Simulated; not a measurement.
# Strain response of CsH

The calculation used DFT r2SCAN, scalar-relativistic, plane waves, PAW. Run with 500 eV cutoff, 6×6×4 k-mesh, Gaussian smearing of 0.02 eV, no spin polarisation.

Reference structure (relaxed):

```
Cs H
1.0
     3.18800    3.18800    0.00000
    -3.18800    3.18800    0.00000
     0.00000    0.00000    6.37600
Cs H
2 2
Cartesian
  0.0000 0.0000 0.0000
  0.0000 3.1880 3.1880
  0.0000 3.1880 0.0000
  0.0000 0.0000 3.1880
```

Deformation: all cell vectors scaled alike, the atoms relaxed, all within the symmetry that the strain leaves. Energies are extrapolated to zero smearing. Gaps are generalised Kohn–Sham gaps over the whole zone.

Spin-orbit coupling is left out, which matters for the bands and energies of heavy elements.

```
strain (%)  ΔE (meV/atom) a (Å) b (Å) c (Å) gap (eV)
      -6.0           38.5  4.238  4.238  5.993      2.42
      -4.0           16.3  4.328  4.328  6.121      2.52
      -2.0            3.9  4.418  4.418  6.248      2.61
      +0.0            0.0  4.509  4.509  6.376      2.68
      +2.0            3.2  4.599  4.599  6.504      2.74
      +4.0           12.3  4.689  4.689  6.631      2.78
      +6.0           26.5  4.779  4.779  6.759      2.82
```

(1) What stiffness (1/V) d²E/dε² at zero strain does a cubic fit over all points give?

(2) How fast does the gap move with strain on either side?

## Answers

(1) A cubic fit gives (1/V) d²E/dε² = 89 GPa at zero strain (nine times the bulk modulus at fixed shape).

(2) 36 meV per percent on the compressed side and 29 meV per percent on the stretched side.

Cost: 7 runs of about 1.2 core-minutes in all, on Arm Neoverse V1 (shared hosts).